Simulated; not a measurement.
Input and command of a calculation (plane waves; scalar-relativistic PAW potentials unless the input names others):

```yaml
crystal:
  lattice:
    - [2.9833290484, 0.0, 0.0]
    - [-1.4916645242, 2.5836387438, 0.0]
    - [0.0, 0.0, 5.56874061]
  atoms:
    - { symbol: Nb, position: [0.3333333333, 0.6666666667, 0.25] }
    - { symbol: Nb, position: [0.6666666667, 0.3333333333, 0.75] }
    - { symbol: "N", position: [0.0, 0.0, 0.0] }
    - { symbol: "N", position: [0.0, 0.0, 0.5] }
basis:
  ecutwfc: 420
kpoints:
  mp_grid: { grid: [18, 18, 8] }
hamiltonian:
  xc: pbe
  pseudopotentials: { kind: nc }
scf:
  occupations: { method: gaussian, width: 0.1 }
  max_iter: 80
output:
  forces: true
  eigenvalues: true
  stress: true
magnetization:
  spin_polarized: true
  spin_orbit: true
```

```bash
dft run input.yaml --threads 1 --pin off --max-ram 2560MiB --backend cpu --events-out ev --progress --plain --runs-dir out
```

Problem. What will the program do with this input?

Solution. The program refuses it, because of spin-orbit coupling on scalar files and without noncollinear: true (magnetization: {"noncollinear": true, "spin_orbit": true} → {"spin_polarized": true, "spin_orbit": true}; hamiltonian.pseudopotentials: not typed → {"kind": "nc"}). With the sound run's settings it is accepted.

Abridged log:
```
Error: 2 input errors — fix all and re-run
  1. inconsistent input (magnetization.spin_orbit, magnetization.noncollinear): true requires noncollinear: true — spin–orbit coupling acts on 2-spinor wavefunctions; set both flags
  2. inconsistent input (magnetization.spin_orbit, hamiltonian.pseudopotentials.kind): true requires a fully-relativistic hamiltonian.pseudopotentials.kind (nc_fr or paw_fr), or kind: all_electron without datasets and paw, which then solves Dirac's equation on LAPW. paw_fr resolves this project's PAW files (source: dft) by j as it reads them
```